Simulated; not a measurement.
**BePd: squeezing one contact**

An exercise on one series of results from a longer session: the logs are not shown, and one member is left open.

Program: an electronic-structure code. Level of theory: DFT, PBE, PAW with the program's default frozen-core files, scalar-relativistic. These are calculated values, not measurements.

5 further runs of the same task are left out: 5 for a broken database entry.

**The system as given**

It takes space group Pm-3m (No. 221, cubic). The conventional cell has a = 2.813 Å, b = 2.813 Å, c = 2.813 Å, α = 90.00°, β = 90.00°, γ = 90.00°. Be (site symmetry m-3m) is surrounded by 8 Pd at 2.44 Å. Around Pd (site symmetry m-3m) lie 8 Be at 2.44 Å.

Structure file:

```cif
data_structure
_symmetry_space_group_name_H-M 'P 1'
_symmetry_Int_Tables_number 1
_cell_length_a 2.8130
_cell_length_b 2.8130
_cell_length_c 2.8130
_cell_angle_alpha 90.000
_cell_angle_beta 90.000
_cell_angle_gamma 90.000
_cell_volume 22.26
loop_
_atom_site_label
_atom_site_type_symbol
_atom_site_fract_x
_atom_site_fract_y
_atom_site_fract_z
_atom_site_occupancy
Be1 Be 0.00000 0.00000 0.00000 1
Pd1 Pd 0.50000 0.50000 0.50000 1
```

Atoms are numbered in the order of the input: Be1, Pd2.

Set-up of the first run:

File input.yaml:

```yaml
crystal:
  lattice:
    - [2.813, 0.0, 0.0]
    - [0.0, 2.813, 0.0]
    - [0.0, 0.0, 2.813]
  atoms:
    - { symbol: Be, position: [0.0, 0.0, 0.0] }
    - { symbol: Pd, position: [0.5, 0.5, 0.5] }
kpoints:
  mp_grid: { grid: [11, 11, 11] }
scf:
  occupations: { method: fermi_dirac, width: 0.05 }
hamiltonian:
  xc: pbe
  pseudopotentials: { kind: paw }
output:
  forces: true
  stress: true
  eigenvalues: true
  efg: { contact_densities: true }
  populations: true
```

Launch:

```bash
dft run input.yaml --threads 1 --pin off --max-ram 2048MiB --backend cpu --events-out ev --progress --plain --runs-dir out
```

Among the steps run: Shortest bond scaled by 1, PAW; Shortest bond scaled by 0.88, PAW; Shortest bond scaled by 0.76, PAW; Shortest bond scaled by 0.64, PAW.

One table of the session follows, with a row left open; its other results are not shown here.

```
method  length (Å)  F from the given length (eV/cell)  force along the bond (eV/Å)  pressure (GPa)  largest force (eV/Å)
   PAW       1.559                                  ?                            ?               ?                     ?
   PAW       1.851                              1.081                        5.071           25.60                 5.071
   PAW       2.144                              0.202                        1.525            7.90                 1.525
   PAW       2.436                              0.000                        0.000            2.91                 0.000
```

**Question.** Estimate the row for PAW, 1.559.

The run gave: F from the given length (eV/cell): 3.749; force along the bond (eV/Å): 14.918; pressure (GPa): 65.67; largest force (eV/Å): 14.918. In the column «F from the given length (eV/cell)» it is the highest.

Limits of these values: Warnings in the runs' records: gradients without spin orbit.

Run times: 4 timed runs behind this (inputs of 2 atoms) needed 1.9 to 4.3 s of wall time each, on one thread of Intel Xeon Platinum 8488C (Sapphire Rapids). The hosts were shared, so the times are rough. The program was a development build.
